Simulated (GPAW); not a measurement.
Runs of GPAW 26.7.0 on SiC (Moissanite 3C). Symmetry: F-43m, No. 216, cubic system. Conventional cell: a = 4.358 Å, b = 4.358 Å, c = 4.358 Å, α = 90.00°, β = 90.00°, γ = 90.00°. Si (site symmetry -43m) is surrounded by 4 C at 1.89 Å. C (site symmetry -43m) has 4 Si at 1.89 Å as nearest neighbours. 

```csv
task,level,potentials or basis,cell,cutoff (eV),smearing,optimizer,fmax,max steps,convergence,target pressure,gap on the mesh (eV),pressure (GPa)
relaxation of cell and atoms,PBEsol,"PAW data sets generated in the run's folder for this functional, pw",relaxed,800,fermi-dirac 0.05 eV,FIRE,0.05 eV/Å,40,density=1e-05 forces=0.0001,-,1.24,0.4
relaxation of cell and atoms,LDA,"the program's PAW data sets (release 1.2.1) made for this functional, pw",relaxed to -1 GPa,800,fermi-dirac 0.05 eV,BFGS,0.05 eV/Å,40,density=1e-05 forces=0.0001,-1 GPa,1.30,-1.0
band structure,PBEsol,"PAW data sets generated in the run's folder for this functional, pw",as given,800,fermi-dirac 0.05 eV,-,-,-,-,-,1.24,(b)
optical spectrum,LDA,"the program's PAW data sets (release 1.2.1) made for this functional, pw",as given,650,fermi-dirac 0.001 eV,-,-,-,-,-,(a),-
band structure,revPBE,"the program's PAW data sets (release 1.2.1) made for this functional, pw",as given,800,fermi-dirac 0.05 eV,-,-,-,-,-,1.35,7.0
```

Alike in all rows: no spin polarisation; k mesh 10 × 10 × 10.

Q: Fill in the values left out.

A: (a) 1.31; (b) 1.0.

Caveats: the real-space grid changes only in steps as the cell moves (some runs); the long-wavelength limit can be off by a per cent or two (some runs); independent-particle spectra lack excitons (some runs).

A k mesh can miss the band edges.

Runs at the PBE level aren't shown here.

Cost: 5 timed runs behind this (inputs of 2 atoms) needed 26 to 41 s of wall time each (median 35 s), on one thread of Arm Neoverse V1 or Intel Xeon 6975P-C (Granite Rapids). For example: PBEsol band structure, 26 s; revPBE band structure, 29 s; PBEsol cell relaxation, 35 s; LDA cell relaxation, 35 s. This isn't a like-for-like benchmark. The hosts were shared with other jobs, which can slow a run.
